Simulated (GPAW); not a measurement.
Runs of GPAW 26.7.0 on TiO2. The structure is tetragonal, space group P4_2/mnm (No. 136). The conventional cell has a = 4.600 Å, b = 4.600 Å, c = 2.959 Å, α = 90.00°, β = 90.00°, γ = 90.00°. Around Ti (site symmetry mmm) lie 6 O at 1.95 to 1.98 Å. Around O (site symmetry m2m) lie 3 Ti at 1.95 to 1.98 Å. The cell is a database's computed one.

| task | level | potentials or basis | cell | band path | band points | optimizer | fmax | max steps | gap on the mesh (eV) | pressure (GPa) | relaxed volume (Å³/atom) | largest force (eV/Å) |
| --- | --- | --- | --- | --- | --- | --- | --- | --- | --- | --- | --- | --- |
| band structure | RPBE | the program's PAW data sets (release 1.2.1) made for this functional, pw | as given | GXMGZRAZ,XR,MA | 100 | - | - | - | 1.91 | 10.6 | - | (b) |
| relaxation of cell and atoms | LDA | the program's PAW data sets (release 1.2.1) made for this functional, pw | relaxed | - | - | BFGS | 0.01 eV/Å | 100 | 1.85 | -0.1 | 10.11 | - |
| relaxation of cell and atoms | RPBE | the program's PAW data sets (release 1.2.1) made for this functional, pw | relaxed | - | - | LBFGS | 0.02 eV/Å | 40 | 1.86 | 0.1 | 10.95 | 0.01 |
| band structure | BP86 | PAW data sets generated in the run's folder for this functional, pw | as given | GXMGZRAZ,XR,MA | 80 | - | - | - | 1.86 | 5.1 | - | 0.03 |
| band structure | LDA | the program's PAW data sets (release 1.2.1) made for this functional, pw | as given | GXMGZRAZ,XR,MA | 60 | - | - | - | 1.79 | -7.9 | - | 0.10 |
| band structure | AM05 | PAW data sets generated in the run's folder for this functional, pw | as given | GXMGZRAZ,XR,MA | 100 | - | - | - | 1.83 | -1.0 | - | 0.06 |
| band structure | BLYP | PAW data sets generated in the run's folder for this functional, pw | as given | GXMGZRAZ,XR,MA | 80 | - | - | - | 1.88 | 10.6 | - | 0.08 |
| band structure | SCAN | GPAW PAW data sets (gpaw-data 1.2.1), pw | as given | GXMGZRAZ,XR,MA | 60 | - | - | - | (c) | -0.8 | - | 0.04 |
| band structure | M06-L | GPAW PAW data sets (gpaw-data 1.2.1), pw | as given | GXMGZRAZ,XR,MA | 100 | - | - | - | (d) | 1.1 | - | 0.02 |
| relaxation of cell and atoms | TASK | GPAW PAW data sets (gpaw-data 1.2.1), pw | relaxed | - | - | BFGS | 0.05 eV/Å | 100 | 2.48 | 0.5 | 11.12 | 0.04 |
| relaxation of cell and atoms | RPBE+D4 | the program's PAW data sets (release 1.2.1) made for this functional, pw | relaxed | - | - | BFGS | 0.01 eV/Å | 100 | (a) | 0.0 | 10.46 | 0.01 |

Alike in all rows: no spin polarisation; k mesh 4 × 4 × 6; cutoff (eV) 800; smearing fermi-dirac 0.05 eV.

Question: Estimate the missing entries.

Answer: (a) 1.89; (b) 0.07; (c) 2.25; (d) 2.14.

Caveats: the real-space grid changes only in steps as the cell moves (some runs); the PAW data sets were made with another functional, which shifts forces and pressure a little (some runs).

A k mesh can miss the band edges.

Run times: 11 timed runs behind this (inputs of 6 atoms) took 74 s to 31 min of wall time each (median 2.3 min), on one thread of Intel Xeon 6975P-C (Granite Rapids) or Intel Xeon Platinum 8488C (Sapphire Rapids). For example: LDA band structure, 74 s; AM05 band structure, 1.8 min; RPBE+D4 cell relaxation, 2.1 min; SCAN band structure, 3 min; RPBE cell relaxation, 7.8 min; TASK cell relaxation, 31 min. Each time covers all that its run computed. The hosts were shared with other jobs.
